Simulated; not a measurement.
MgB2: the effect of functional

Crystal: MgB2.

```
Mg B
1.0
     3.06429    0.00000    0.00000
    -1.53215    2.65376    0.00000
     0.00000    0.00000    3.49935
Mg B
1 2
Direct
  0.00000 0.00000 0.00000
  0.66667 0.33333 0.50000
  0.33333 0.66667 0.50000
```

The cell isn't the ideal one: volume scaled by 0.98.

Alike in all runs:

* Program: an electronic-structure code
* Task: single point
* Potentials or basis: all-electron LAPW, scalar-relativistic
* Basis error allowed: 0.002 eV/atom
* k mesh: 10 × 10 × 8
* Occupations: fermi-dirac, width 0.05 eV
* Spin: no spin polarisation

Question: One run gave: pressure -4.6 GPa. Which functional did it use?
A. PBEsol
B. r2SCAN
C. LDA

Answer: C.

```tsv
functional	cutoff	pressure (GPa)
LDA	276 eV (chosen from the basis error)	-4.6
PBEsol	273 eV (chosen from the basis error)	0.0
r2SCAN	273 eV (chosen from the basis error)	1.0
```

Wall times with 3 atoms in the input: LDA single point, 3.2 s; PBEsol single point, 3.3 s; r2SCAN single point, 3.7 s. They ran on 2 threads of Arm Neoverse V2. Each time covers all that its run computed. The hosts were shared, and the program was a development build.
